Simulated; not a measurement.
# MgAu: equation of state with PBEsol

MgAu:

```xyz
2
Lattice="3.2590 0.0000 0.0000 0.0000 3.2590 0.0000 0.0000 0.0000 3.2590" Properties=species:S:1:pos:R:3 pbc="T T T"
Au    0.0000    0.0000    0.0000
Mg    1.6295    1.6295    1.6295
```

* Program: an electronic-structure code
* Task: equation of state
* Functional: PBEsol
* Potentials or basis: PseudoDojo standard
* Cutoff: 1143 eV
* Density cutoff: 4572 eV
* k mesh: 8 × 8 × 8
* Occupations: fermi-dirac, width 0.05 eV
* Spin: no spin polarisation

```yaml
Equilibrium_volume: 17.35 Å³/atom
Bulk_modulus: 91 GPa
Pressure_derivative_of_the_bulk_modulus: 5.0
```

Energy against volume, from the lowest point:
| volume (Å³/atom) | energy (meV/atom) |
| --- | --- |
| 16.269 | 21.84 |
| 16.615 | 9.67 |
| 16.961 | 2.58 |
| 17.307 | 0.00 |
| 17.653 | 1.41 |
| 17.999 | 6.37 |
| 18.345 | 14.47 |

All runs of the series together: 32 s on 2 threads of Arm Neoverse V1, with other jobs on the host.

Spin-orbit coupling is left out, which matters for the levels of Au.
